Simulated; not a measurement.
# How the vibrations of Ag change with volume

Computed with an electronic-structure code, DFT PBEsol, scalar-relativistic, plane waves, PAW. Settings: 420 eV plane-wave cutoff, Γ-centred 20×20×20 mesh, Fermi-Dirac smearing of 0.15 eV. No spin polarisation. Phonons by linear response, acoustic sum rule imposed.

Relaxed structure:
```xyz
1
Lattice="0.0000 2.0272 2.0272 2.0272 0.0000 2.0272 2.0272 2.0272 0.0000" Properties=species:S:1:pos:R:3 pbc="T T T"
Ag    0.0000    0.0000    0.0000
```

In a metal, frequencies depend on the k mesh and the smearing, soft modes most.

Cells at 0.98 and 1.02 times the equilibrium volume were relaxed in shape and atoms as far as symmetry leaves them free; γ = −d ln ν / d ln V, modes matched by rank. Linear response on a 2×2×2 q mesh; q in fractions of the reciprocal vectors.

Q: Give the frequencies (cm⁻¹) at the three volumes and the mode Grüneisen parameters.

A:
| q | 0.98 V | V | 1.02 V | γ | degeneracy |
| --- | --- | --- | --- | --- | --- |
| 0.00 0.00 -0.50 | 82 | 78 | 75 | 2.07 | 2 |
| 0.00 0.00 -0.50 | 188 | 178 | 169 | 2.71 | 1 |
| 0.00 -0.50 -0.50 | 123 | 117 | 112 | 2.36 | 2 |
| 0.00 -0.50 -0.50 | 185 | 176 | 166 | 2.67 | 1 |

Q: What pressures hold the two strained cells, and what bulk modulus follows?

A: 2.55 GPa at 0.98 V and -2.22 GPa at 1.02 V, so B = −dP/d ln V ≈ 119 GPa.

Cost: 6 runs of about 4.1 core-minutes in all, on Arm Neoverse V2 (shared hosts).